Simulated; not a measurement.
The system is Ti2CN.

```
Ti N C
1.0
     1.51362    0.87389    4.95553
    -1.51362    0.87389    4.95553
     0.00000   -1.74778    4.95553
Ti N C
2 1 1
Direct
  0.25077 0.25077 0.25077
  0.74923 0.74923 0.74923
  0.50000 0.50000 0.50000
  0.00000 0.00000 0.00000
```

The cell comes from a database or a generator and needn't be the stable form of this composition.

Base run:

* Program: an electronic-structure code
* Functional: PBEsol
* Potentials or basis: built-in PAW
* Cutoff: 420 eV
* Density cutoff: 1680 eV
* k mesh: 10 × 10 × 10
* Occupations: fermi-dirac, width 0.05 eV
* Spin: no spin polarisation
* Hubbard terms: Ti d U = 5 eV

Its results: band gap on the k mesh none (metal or under the smearing width); pressure 0.6 GPa; largest force 0.042 eV/Å.

Question: After a change of settings the same cell gave: band gap on the k mesh none (metal or under the smearing width); pressure -2.5 GPa; largest force 0.017 eV/Å. Which change was it?
A. hubbard terms from Ti d U = 5 eV to Ti d U = 1 eV
B. functional from PBEsol to LDA; hubbard terms from Ti d U = 5 eV to none; hubbard projectors from ortho-atomic (the default) to none
C. hubbard terms from Ti d U = 5 eV to Ti d U = 3 eV
D. functional from PBEsol to r2SCAN; cutoff from 420 eV to 500 eV; density cutoff from 1680 eV to 2000 eV; hubbard terms from Ti d U = 5 eV to none; hubbard projectors from ortho-atomic (the default) to none

Answer: C.

Caveats: U without spin polarisation on a metal has little footing; the PAW data sets come from PBE, with cores solved anew for the run's functional, which leaves a small shift of forces and pressure; the density of states is complete only up to the lowest level of the last band computed.

Not every run made on this cell is shown here.

Timing: 10 timed runs behind this (inputs of 4 atoms) took 6 to 11 s of wall time each (median 11 s), on 2 threads of Arm Neoverse V1 or Arm Neoverse V2. For example: LDA band structure, 6 s; r2SCAN band structure, 11 s. Launch command: `dft run input.yaml --threads 2 --pin off --max-ram 5632MiB --backend cpu --events-out ev --progress --plain --runs-dir out`. The times give a sense of scale, and aren't a controlled comparison. The hosts were shared, so the times are rough. The program was a development build.
